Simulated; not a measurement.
A surface is cut from this relaxed crystal of TlI:

```yaml
crystal:
  lattice:
    - [2.28868, -6.34591, 0.00000]
    - [2.28868, 6.34591, 0.00000]
    - [0.00000, 0.00000, 5.09721]
  atoms:
    - { symbol: Tl, position: [0.60499, 0.39501, 0.25000] }
    - { symbol: Tl, position: [0.39501, 0.60499, 0.75000] }
    - { symbol: I, position: [0.86402, 0.13598, 0.25000] }
    - { symbol: I, position: [0.13598, 0.86402, 0.75000] }
```

Miller indices refer to the conventional cell of Cmcm (No. 63), a = 4.577 Å, b = 12.692 Å, c = 5.097 Å, α = 90.00°, β = 90.00°, γ = 90.00°. The bulk's gap is 1.83 eV.

The (010) slab of 8 planes, 9.8 Å thick with 15 Å of vacuum as cut; outer planes I (top) and I (bottom).

The calculation used DFT PBEsol, scalar-relativistic, plane waves, PAW. Settings: cutoff 420 eV, Γ-centred mesh 6×5×1 on the computed 8-atom cell, Gaussian smearing of 0.05 eV; no spin polarisation. The cell repeats along c with a dipole correction in the vacuum.

With the atoms at the bulk's places:

```
Surface energy (mean of both faces) : 0.16 J/m²
Gap of the slab on the mesh         : 1.82 eV
```

Question: What changes when all atoms relax?

Answer: The energy falls by 0.003 J/m² a face, and the largest move is 0.09 Å.

```yaml
Surface_energy_mean_of_both_faces: 0.16 J/m²
Gap_of_the_slab_on_the_mesh: 1.80 eV
```

```tsv
plane (bottom to top)	atoms	spacing to next, bulk (Å)	relaxed (Å)	change (%)
1	I	0.393	0.462	+17.5
2	Tl	2.665	2.549	-4.4
3	Tl	0.393	0.401	+2.1
4	I	2.894	2.921	+0.9
5	I	0.393	0.401	+1.9
6	Tl	2.665	2.549	-4.3
7	Tl	0.393	0.462	+17.5
8	I
```

Slabs this thin can still miss converged surface energies by a few hundredths of a J/m² and work functions by about a tenth of an eV. Other terminations of this plane can be more stable.

Spin-orbit coupling is left out, which matters for the bands of heavy elements. An odd k mesh misses the midpoints of the zone's edges, so a slab's gap and band edges read on it can be off.

Worked out: the slab's 8 atoms lie 0.463 eV above the same atoms in the bulk. Shared over two faces of 23.33 Å² this is 9.9 meV/Å², and 1 eV/Å² is 16.02 J/m², which gives 0.16 J/m². The cut crosses 2 bonds a cell (neighbours within 10 % of the shortest distances), so each costs 0.23 eV on this count. The top two spacings change in opposite senses (+17.5 and -4.3 %).

Wall-clock times, where recorded: PBEsol single point (2 runs, 4 to 8 atoms), 24 to 31 s each; PBEsol cell relaxation (4 atoms), 53 s; PBEsol relaxation (8 atoms), 87 s. They ran on 2 threads of Arm Neoverse V2. Launch command: `dft run input.yaml --threads 2 --pin off --max-ram 5632MiB --backend cpu --events-out ev --progress --plain --runs-dir out`. Each time covers all that its run computed. The hosts were shared, and the program was a development build.
